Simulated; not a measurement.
**Electron masses and the choice of a transistor channel**

Plane-wave DFT, PBE, scalar-relativistic PAW potentials, cutoff 420 eV, no spin-orbit coupling; no spin polarisation. Relaxed crystals whose conduction band edge is a single valley at Γ; masses by central differences along the Cartesian axes of the standard setting. A star marks a structure that wasn't matched here to a measured phase, so it may never have been made and needn't be stable; unstarred phases aren't always the most stable ones.

| crystal | gap (eV) | gap kind | m_x | m_y | m_z (mₑ) |
| --- | --- | --- | --- | --- | --- |
| InP (F-43m) | 0.44 | direct | 0.039 | 0.039 | 0.039 |
| InGa₃N₄ (P3m1)* | 0.59 | direct | 0.0969 | 0.0969 | 0.0963 |
| MgO (Fm-3m) | 4.46 | direct | 0.337 | 0.337 | 0.337 |
| TiO₂ (P4_2/mnm) | 1.86 | direct | 1.16 | 1.16 | 0.577 |
| Ga₂O₃ (C2/m) | 2.01 | indirect | 0.22 | 0.231 | 0.211 |
| ZnS (F-43m) | 2.02 | direct | 0.168 | 0.168 | 0.168 |

Task: Take a film 7 nm thick, normal along z, current along x, at 300 K. Work out the injection velocity, the density-of-states capacitance and the confinement shift.

Result: For a non-degenerate gas v_T = √(2k_BT/πm_x) = 5.38×10⁶ cm/s ÷ √(m_x/mₑ); one valley with both spins has C_Q = e²√(m_x m_y)/πħ² = 66.9 μF/cm² × √(m_x m_y)/mₑ; hard walls lift the first subband by ħ²π²/(2m_z t²) = 376 meV nm² ÷ (t² m_z/mₑ).
```csv
crystal,v_T (10⁷ cm/s),C_Q (μF/cm²),shift (meV)
InP (F-43m),2.72,2.6,197
InGa₃N₄ (P3m1)*,1.73,6.5,80
MgO (Fm-3m),0.93,22.5,23
TiO₂ (P4_2/mnm),0.50,77.6,13
Ga₂O₃ (C2/m),1.15,15.1,36
ZnS (F-43m),1.31,11.2,46
```

Task: With a gate oxide of 1 nm equivalent thickness (3.45 μF/cm²), which gives the most current per gate overdrive in the ballistic limit?

Result: The gate capacitance is the series value C_G = 1/(1/C_ox + 1/C_Q), and the current goes as C_G v_T: InP (F-43m) 1.00, InGa₃N₄ (P3m1)* 0.96, ZnS (F-43m) 0.86, Ga₂O₃ (C2/m) 0.80, MgO (Fm-3m) 0.69, TiO₂ (P4_2/mnm) 0.41 (relative). For an isotropic mass C_G v_T peaks where C_Q = C_ox, at about 0.05 mₑ. This measure doesn't part those within 10 % of the top value: InP (F-43m), InGa₃N₄ (P3m1)*. C_Q is the degenerate value and v_T the non-degenerate one; at high drain bias only forward-going states fill, which halves C_Q, while degeneracy raises the velocity, so values within about 10 % of each other aren't ranked. Scattering and the charge centroid are left out, and so are side valleys, which confinement lifts less and can make the lowest. Members with gaps over 3 eV here are hard to dope and contact. In oxides whose conduction band is of d states, electrons tend to self-trap as polarons, and the band mass says little. Where the shift is under 25 meV (MgO (Fm-3m), TiO₂ (P4_2/mnm)) higher subbands (the second lies three shifts above the first) fill in part at 300 K, so C_Q is larger than given. Where the shift is over a third of the gap (InP (F-43m)) the band isn't parabolic that far up, so the true shift is smaller and the mass larger. Semilocal functionals give gaps too small and so, as a rule, masses too light.

Cost: about 16 core-minutes for the runs cited, on Arm Neoverse V1, AMD EPYC 9R45 (Zen 5), Arm Neoverse V2 and other processors (shared hosts).